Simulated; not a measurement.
## BiTe3 under several functionals and dispersion corrections (calculated)

Starting cell:

```xyz
4
Lattice="2.1670 1.2511 8.2260 -2.1670 1.2511 8.2260 0.0000 -2.5022 8.2260" Properties=species:S:1:pos:R:3 pbc="T T T"
Bi    0.0000    0.0000   14.9888
Te    0.0000    0.0000   19.1522
Te    0.0000    0.0000    0.5568
Te    0.0000    0.0000    4.8239
```

Plane waves and PAW, scalar-relativistic (no spin–orbit coupling), 6×6×6 k-mesh. No spin polarisation. In the setting of the table the starting cell (space group R3m) has 8.598 × 8.598 × 8.598 Å, angles 29.2 / 29.2 / 29.2°. Each functional was followed to zero pressure with shape and atoms relaxed, then fitted over four more volumes within ±4 % of it.

Task: What cell, stiffness and gap does each give?

Result: 
```
   functional  V0 (Å³/atom)                                                 cell  B0 (GPa)  B′ from the pressures               gap on the mesh  cutoff (eV)
    RPBE + D4         30.14  9.027 × 9.027 × 9.027 Å, angles 25.6 / 25.6 / 25.6°        45                      –  zero (metallic on this mesh)          420
       revPBE         34.36  8.612 × 8.612 × 8.612 Å, angles 29.5 / 29.5 / 29.5°        38                      –  zero (metallic on this mesh)          420
BLYP + D3(BJ)         32.37  8.654 × 8.654 × 8.654 Å, angles 28.4 / 28.4 / 28.4°        42                    3.4  zero (metallic on this mesh)          420
```

The volumes span 14.0 %, from RPBE + D4 to revPBE, and the stiffness falls as the cell grows. B′ is left blank where a third-order fit to these five points leaves it in doubt. Of 5 runs of this kind 2 are left out: 2 are in doubt (a loose fit, a gap or moment that comes and goes along the fit, no cell at zero pressure, a state that may not be the lowest or a known fault).

Caveats: the structure was taken from the Materials Project database, whose cells are computed, and wasn't matched to a measured crystal.

Points behind the fit for revPBE:

```
V (Å³/atom)  E − Emin (meV/atom)  P (GPa)
     32.934                 7.26     1.65
     33.620                 1.92     0.83
     34.306                 0.00     0.04
     34.993                 1.38    -0.69
     35.679                 5.73    -1.34
```

Run times: 18 of the runs behind this (inputs of 4 atoms) took 8.2 to 18 s of wall time each (median 15 s), on 4 threads of Arm Neoverse V2. Launch command: `dft run input.yaml --threads 4 --pin off --max-ram 8192MiB --backend cpu --events-out ev --progress --plain --runs-dir out`. The hosts were shared with other jobs. The program was a development build.
